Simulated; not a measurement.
**CaZn2P2 (P-3m1): the band gap by level of theory**

All numbers come from a PAW code. The values are computed, spin-unpolarised, and not measurements.

CaZn2P2 (started from an entry of an open crystallographic database), relaxed with r2SCAN. The symmetry is P-3m1 (No. 164, trigonal); a = 4.014 Å, c = 6.811 Å in the conventional setting, 19.01 Å³ an atom. Ca is surrounded by 6 P at 2.93 Å; Zn is surrounded by 4 P at 2.42–2.52 Å; P is surrounded by 4 Zn at 2.42–2.52 Å and 3 Ca at 2.93 Å.

```
CELL_PARAMETERS angstrom
4.01375 0.00000 0.00000
-2.00687 3.47601 0.00000
0.00000 0.00000 6.81129
ATOMIC_POSITIONS crystal
Ca 0.00000 0.00000 0.00000
Zn 0.33333 0.66667 0.63314
Zn 0.66667 0.33333 0.36686
P 0.33333 0.66667 0.26342
P 0.66667 0.33333 0.73658
```

Relaxed lattice by functional, symmetry kept:
```csv
functional,k mesh,a (Å),c (Å),volume (Å³/atom)
PBE,6×6×4,4.042,6.836,19.35
r2SCAN,6×6×4,4.014,6.811,19.01
PBEsol,6×6×4,3.984,6.726,18.49
LDA,6×6×4,3.941,6.639,17.86
```

Gaps on the r2SCAN cell, each the least over its mesh and the special points:
```
   level   k mesh  gap (eV)      kind  edges  least direct gap (eV)
     LDA  12×12×4      0.70  indirect  Γ → M                   0.88
     PBE  12×12×4      0.84  indirect  Γ → M                   1.05
  r2SCAN  12×12×4      1.12  indirect  Γ → M                   1.43
 r2SCANh    6×6×2      1.60  indirect  Γ → M                   1.98
   HSE06    6×6×2      1.52  indirect  Γ → M                   1.94
DDH-PBE0    6×6×2      1.31  indirect  Γ → M                   1.58
    PBE0    6×6×2      2.17  indirect  Γ → M                   2.58
```
PBE: smearing of 0.02 eV; the others have fixed occupations.
Wave cutoffs: 420 eV, 500 eV (r2SCAN, r2SCANh).

With HSE06 the valence top lies at Γ and the conduction bottom at M, 1.52 eV higher; the smallest vertical gap, at Γ, is 1.94 eV. With r2SCAN, at Γ the top three valence levels group as 2+1 from the top, spread over 102 meV.

r2SCAN covers 41 % of the step from PBE to HSE06. Among these functionals the gap stays indirect.

On the PBEsol cell (a = 3.984 Å, c = 6.726 Å), with PBEsol: All optical modes at Γ are real, from 88 to 297 cm⁻¹ without the longitudinal term; this says nothing of other wave vectors. With the long-range field the highest mode reaches 337 cm⁻¹. By the program's warning the force constants, and with them frequencies and ε⁰, aren't converged on this mesh. ε∞: 11.43 along x and y, 11.17 along z. With the ions relaxed, ε⁰ is 17.3 along x and y, 22.7 along z. Born charges, averaged over directions: Ca +2.66, Zn +1.73, P -3.06 e.

The meshes of the hybrids are coarse, so their gaps aren't converged to the digits shown.

The splittings at Γ are without spin-orbit coupling, which regroups them where it is of like size or larger.

Cost: 13 timed runs behind this took 3.9 s to 3.7 min of wall time each (median 18 s), on 2 threads of AMD EPYC 7R13 (Zen 3), plus one NVIDIA H100 GPU for 4 of the runs. For example: LDA single point (5 atoms), 3.9 s on 2 threads; PBE relaxation (5 atoms), 6.3 s on 2 threads; LDA relaxation (5 atoms), 8.9 s on 2 threads; r2SCAN relaxation (5 atoms), 18 s on 2 threads; r2SCANh single point (5 atoms), 26 s on one NVIDIA H100 GPU, with 2 threads; PBEsol phonon run, 3.7 min on 2 threads. Launch command of the longest: `dft run input.yaml --threads 2 --pin off --max-ram 20275MiB --backend cpu --events-out ev --progress --plain --runs-dir out`. The times give a sense of scale, and aren't a controlled comparison. The hosts were shared, and the program was a development build.
